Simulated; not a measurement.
The system is Mg3Fe.

```xyz
4
Lattice="2.9334 0.0000 0.0000 0.0000 4.6696 0.0000 0.0000 0.0000 5.1488" Properties=species:S:1:pos:R:3 pbc="T T T"
Fe    0.0000    0.0000    0.8177
Mg    0.0000    2.3348    4.4169
Mg    1.4667    2.3348    1.6485
Mg    1.4667    0.0000    3.4146
```

The cell comes from a database or a generator and needn't be the stable form of this composition.

Alike in all runs: program unnamed; functional PBE; potentials or basis built-in PAW; cutoff 420 eV (not typed: the program's choice for these potentials); k mesh 9 × 6 × 5; occupations fermi-dirac, width 0.05 eV.

The same cell was started in several ways:

```tsv
start	free energy over the lowest (meV/atom)	net moment (μB)	site or absolute moments (μB)	gap
no spin polarisation	139.3	-	-	none (metal or under the smearing width)
collinear spin, random start of up to 1.67 μB	0.0	-2.31	Fe -2.49; Mg -0.00, +0.04, +0.05	none (metal or under the smearing width)
collinear spin, ferromagnetic start of up to 3 μB	0.0	2.31	Fe +2.49; Mg +0.00, -0.04, -0.05	none (metal or under the smearing width)
```

Allowing spin polarisation gains 139 meV/atom. A still lower state may exist.

Timing: 3 timed runs behind this (PBE single point; inputs of 4 atoms) took 6.1 to 21 s of wall time each, on 2 threads of Arm Neoverse V1. Launch command: `dft run input.yaml --threads 2 --pin off --max-ram 5632MiB --backend cpu --events-out ev --progress --plain --runs-dir out`. The hosts were shared with other jobs. The program was a development build.
